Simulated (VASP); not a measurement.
Input of a VASP 6.6.1 run:

File run.py:

```python
from ase.calculators.vasp import Vasp
from ase.eos import EquationOfState
from ase.io import Trajectory
from ase.io import read
from ase.units import GPa

atoms = read('POSCAR')
atoms.set_initial_magnetic_moments([0.5])
calc = Vasp(
    directory='calc',
    xc='beef-vdw',
    pp='PBE',
    setups='minimal',
    prec='Accurate',
    encut=500,
    ediff=1e-06,
    ismear=-1,
    sigma=0.05,
    lreal=False,
    lasph=True,
    nelm=100,
    algo='Fast',
    isif=2,
    lwave=False,
    lcharg=False,
    ispin=2,
    lorbit=11,
    kpts=[10, 10, 10],
    gamma=True,
)
atoms.calc = calc
cell = atoms.cell.copy()
volumes, energies = [], []
traj = Trajectory('eos.traj', 'w')
for x in [0.94, 0.96, 0.98, 1.0, 1.02, 1.04, 1.06]:
    atoms.set_cell(cell * x ** (1 / 3), scale_atoms=True)
    volumes.append(atoms.get_volume())
    energies.append(atoms.get_potential_energy())
    traj.write(atoms)
    print(f'{x:5.2f} {volumes[-1]:12.5f} {energies[-1]:14.6f}')

v0, e0, B = EquationOfState(volumes, energies, eos='birchmurnaghan').fit()
print(f'V0 = {v0:.4f} A^3, E0 = {e0:.6f} eV, B = {B / GPa:.2f} GPa')
```

File POSCAR:

```
Cd
1.0
    1.6639330000      0.9330600000      2.4089140000
   -1.6177300000      0.9118430000      2.3866230000
    0.0047270000     -1.8632780000      2.4047340000
Cd
1
Direct
    0.0000000000      0.0000000000      0.0000000000
```

Potentials or basis: VASP PAW PBE potentials, release 64 (Cd).

The run is started by

```console
$ python run.py
```

Task: What does it give for the equilibrium volume?

Result: 24.29 Å³/atom (rough: see the caveat).

Task: What does it give for the bulk modulus at fixed shape and positions?

Result: 33 GPa (rough).

Energy against volume, from the lowest point:
| volume (Å³/atom) | energy (meV/atom) |
| --- | --- |
| 20.623 | 78.95 |
| 21.062 | 56.92 |
| 21.500 | 39.03 |
| 21.939 | 24.81 |
| 22.378 | 13.81 |
| 22.817 | 5.65 |
| 23.255 | 0.00 |

Caveat: the minimum lies near or beyond the end of the volumes run; the cell was scaled at fixed shape and fractional positions, which overstates the stiffness of a crystal with free parameters, most of all of layers and chains; the PAW data sets were made with another functional, which shifts forces and pressure a little.

Timing: the BEEF-vdW equation of state behind this needed 13 min of wall time on one MPI rank of AMD EPYC 9R45 (Zen 5). The host was shared with other jobs, which can slow a run.
